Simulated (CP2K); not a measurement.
**NbAl3 under changes of volume**

One of the cells (15.774 Å³/atom); the others are scaled copies at fixed shape and fractional positions:

```
Nb Al
1.0
     5.07689    0.00000    0.00000
     2.18155    4.58428    0.00000
    -3.62922   -2.29214    2.71102
Nb Al
1 3
Direct
  0.00000 0.00000 0.00000
  0.25000 0.75000 0.50000
  0.75000 0.25000 0.50000
  0.50000 0.50000 0.00000
```

The cell comes from a database or a generator and needn't be the stable form of this composition.

```yaml
Program: CP2K 2026.2
Functional: PBEsol
Potentials_or_basis: POTENTIAL_UZH Nb GTH-PBE-q13, Al GTH-PBE-q3; TZVP-MOLOPT-PBE-GTH basis
Density_cutoff: 6123 eV
k_mesh: 10 × 10 × 10
Occupations: fermi-dirac, width 0.05 eV
Spin: no spin polarisation
```

```tsv
volume (Å³/atom)	energy over the lowest point (meV/atom)	pressure (GPa)
14.828	?	?
15.143	14.55	6.8
15.459	4.36	3.7
15.774	0.00	0.8
16.089	0.91	-1.7
16.405	6.59	-4.0
16.720	16.58	-6.1
```

What does the run at 14.828 Å³/atom give?

Energy over the lowest point 31.16 meV/atom; pressure 10.2 GPa.

Worked out: A Birch-Murnaghan fit of order 3 (a polynomial in V^(-2/3)) to the other rows has its minimum at 15.87 Å³/atom with B0 = V·E''(V) = 130 GPa and B' = 4.0 at fixed shape and positions, which overstates the stiffness. It gives 31.13 meV/atom at 14.828 Å³/atom, against the run's 31.16, and -dE/dV = 10.2 GPa, against 10.2.

Energies are extrapolated to zero smearing.

Caveats: the potentials were made for another functional, which shifts forces and pressure; the basis of atomic orbitals isn't converged, which shifts pressures, moduli and gaps.

Timing: 7 timed runs behind this (PBEsol single point; inputs of 4 atoms) took 94 s to 2.6 min of wall time each (median 2 min), on 3 MPI ranks of Intel Xeon Platinum 8488C (Sapphire Rapids). Launch command: `OMP_NUM_THREADS=1 mpirun -n 3 cp2k.psmp -i nbal3_eos.inp -o nbal3_eos.out`. The hosts were shared, so the times are rough.
